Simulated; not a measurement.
**TiSeS: convergence with n extra bands**

Input of the first run (n extra bands 1); the others differ in this setting and in those tied to it:

File input.yaml:

```yaml
crystal:
  lattice:
    - [3.4882679803, 0.0, 0.0]
    - [-1.7441339901, 3.0209286861, 0.0]
    - [0.0, 0.0, 6.18189375]
  atoms:
    - { symbol: Se, position: [0.6666666667, 0.3333333333, 0.24321068] }
    - { symbol: Ti, position: [0.3333333333, 0.6666666667, 0.9859768] }
    - { symbol: S, position: [0.0, 0.0, 0.77081351] }
hamiltonian:
  xc: r2scan
  pseudopotentials: { kind: paw }
kpoints:
  mp_grid: { grid: [7, 7, 4] }
scf:
  occupations: { method: methfessel_paxton, width: 0.05 }
  n_extra_bands: 1
output:
  forces: true
  stress: true
  eigenvalues: true
```

Potentials or basis: built-in PAW.

The run is started by

```bash
$ dft run input.yaml --threads 2 --pin off --max-ram 5632MiB --backend cpu --events-out ev --progress --plain --runs-dir out
```

The cell comes from a database or a generator and needn't be the stable form of this composition.

Hardware: 2 threads of Arm Neoverse V2, on a shared host.

```
n extra bands  energy less the tightest run, at zero smearing (meV/atom)  SCF cycles  CPU time (s)  peak memory (GiB)
            1                                                       0.00           9            11               0.53
            2                                                       0.00           9           9.7               0.52
            4                                                       0.00           8           9.1               0.53
            8                                                       0.00           8            10               0.53
           16                                                       0.00           9            13               0.53
           32                                                       0.00          10            17               0.55
```

Against the tightest run, the energy stays within 1 meV/atom from 1 on. The tightest run that finished is the yardstick and may itself not be fully converged.
